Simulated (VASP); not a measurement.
GaIr:

```
CELL_PARAMETERS angstrom
3.00400 0.00000 0.00000
0.00000 3.00400 0.00000
0.00000 0.00000 3.00400
ATOMIC_POSITIONS crystal
Ir 0.50000 0.50000 0.50000
Ga 0.00000 0.00000 0.00000
```

```yaml
Program: VASP 6.6.1
Task: single point
Functional: PBE
Potentials_or_basis: VASP PAW PBE potentials, release 64 (Ir, Ga_d)
Cutoff: 520 eV
k_mesh: 9 × 9 × 9
Occupations: fermi-dirac, width 0.05 eV
Spin: no spin polarisation
```

On this cell: pressure 13.6 GPa; largest force zero by symmetry; band gap on the k mesh none (metal or under the smearing width).

The same run follows on a disturbed copy (atoms moved at random, drawn with an rms of 0.05 Å):

```
Ir Ga
1.0
     3.00400    0.00000    0.00000
     0.00000    3.00400    0.00000
     0.00000    0.00000    3.00400
Ir Ga
1 1
Cartesian
  1.5219 1.5036 1.4464
  -0.0176 -0.0459 -0.0512
```

Question: What changes?

Answer: The energy (extrapolated to zero smearing) moves by +6.6 meV/atom; pressure 13.9 GPa; largest force 0.437 eV/Å; band gap on the k mesh none (metal or under the smearing width).

Forces in eV/Å, atoms in the order of the input:
```
Ir  -0.271 -0.341  0.032
Ga   0.271  0.341 -0.032
```

Stress tensor (GPa, compression positive):
```
13.89  0.46 -0.04
 0.46 13.82 -0.05
-0.04 -0.05 14.01
```

Run times: of two timed runs behind this (PBE single point; inputs of 2 atoms), the shorter took 11 s of wall time and the longer 92 s, on one MPI rank of AMD EPYC 9R45 (Zen 5). Launch command: `mpirun -np 1 vasp_std > vasp.out`. The hosts were shared, so the times are rough.
